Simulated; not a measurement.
Superlattices of relaxed bulk ZnS (F-43m, 19.20 Å³/atom, gap on the mesh 2.09 eV) and ZnSe in the same structure; m/n counts planes of the exchanged element, first for ZnS. Cell and atoms are relaxed, and the formation energy counts from both relaxed end members.

These are results of DFT PBEsol, scalar-relativistic, plane waves, PAW, not measurements.

Plane waves to 420 eV, a k mesh through Γ of 8×8×2 on the computed 12-atom cell and Gaussian smearing (0.02 eV); no spin polarisation.

Start (2/4 along [001]):

```xyz
12
Lattice="3.9179 0.0000 0.0000 0.0000 3.9179 0.0000 0.0000 0.0000 16.6223" Properties=species:S:1:pos:R:3 pbc="T T T"
S     0.0000    0.0000    0.0000
Zn    0.0000    1.9590    1.3852
S     1.9590    1.9590    2.7704
Zn    1.9590    0.0000    4.1556
Se    0.0000    0.0000    5.5408
Zn    0.0000    1.9590    6.9260
Se    1.9590    1.9590    8.3112
Zn    1.9590    0.0000    9.6964
Se    0.0000    0.0000   11.0816
Zn    0.0000    1.9590   12.4668
Se    1.9590    1.9590   13.8520
Zn    1.9590    0.0000   15.2371
```

Question: Give the relaxed structure and its energy.

Answer: The free energy falls by 15 meV/atom.

```
formation energy (meV/atom) : 6.9
volume (Å³/atom)            : 21.26
gap on the mesh (eV)        : 1.42
```

Relaxed structure:
```xyz
12
Lattice="3.9193 0.0000 0.0000 0.0000 3.9193 0.0000 0.0000 0.0000 16.6082" Properties=species:S:1:pos:R:3 pbc="T T T"
S     0.0000    0.0000    0.1010
Zn    0.0000    1.9596    1.3840
S     1.9596    1.9596    2.6671
Zn    1.9596    0.0000    3.9503
Se    0.0000    0.0000    5.3853
Zn    0.0000    1.9596    6.8178
Se    1.9596    1.9596    8.2530
Zn    1.9596    0.0000    9.6881
Se    0.0000    0.0000   11.1233
Zn    0.0000    1.9596   12.5585
Se    1.9596    1.9596   13.9909
Zn    1.9596    0.0000   15.4259
```

Time: 3.2 min on 2 threads of Arm Neoverse V2, on a shared host, peak memory 0.87 GiB.